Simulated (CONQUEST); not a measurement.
**SiC (Moissanite 3C) under changes of volume**

One of the cells (10.346 Å³/atom); the others are scaled copies at fixed shape and fractional positions:

```
Si C
1.0
     3.08157    0.00000    0.00000
     0.00000    3.08157    0.00000
     0.00000    0.00000    4.35800
Si C
2 2
Direct
  0.00000 0.00000 0.00000
  0.50000 0.50000 0.50000
  0.00000 0.50000 0.25000
  0.50000 0.00000 0.75000
```

```yaml
Program: CONQUEST 1.3
Functional: PBE
Potentials_or_basis: PseudoDojo NC PBE, DZ, grid of 32 × 32 × 48 points
k_mesh: 9 × 9 × 6
Occupations: fermi-dirac, width 0.05 eV
Spin: no spin polarisation
```

```tsv
volume (Å³/atom)	energy over the lowest point (meV/atom)	pressure (GPa)	gap on the mesh (eV)
9.725	165.02	39.8	1.61
9.932	118.08	32.7	1.62
10.139	80.09	26.2	1.63
10.346	50.29	20.2	1.65
10.553	?	?	?
10.760	10.77	10.7	1.67
10.967	0.00	6.1	1.68
```

**Question.** What does the run at 10.553 Å³/atom give?

**Answer.** Energy over the lowest point 27.66 meV/atom; pressure 15.1 GPa; gap on the mesh 1.66 eV.

Worked out: A Birch-Murnaghan fit of order 3 (a polynomial in V^(-2/3)) to the other rows has no minimum within the range. It gives 27.35 meV/atom at 10.553 Å³/atom, against the run's 27.66, and -dE/dV = 15.1 GPa, against 15.1. A straight line through the other rows of the gap, of slope 0.603 eV per unit of ln V, gives 1.66 eV, against the run's 1.66.

Energies are extrapolated to zero smearing.

Caveats: the atomic basis is small; an odd mesh through Γ misses points on the zone boundary, where band edges often lie; the basis of atomic orbitals isn't converged, which shifts pressures, moduli and gaps; the run breaks the cell's symmetry a little.

Cost: 7 timed runs behind this (PBE equation of state) took 49 to 58 s of wall time each (median 56 s), on one thread of Intel Xeon Platinum 8259CL (Skylake/Cascade Lake). Launch command: `Conquest`. The hosts were shared, so the times are rough.
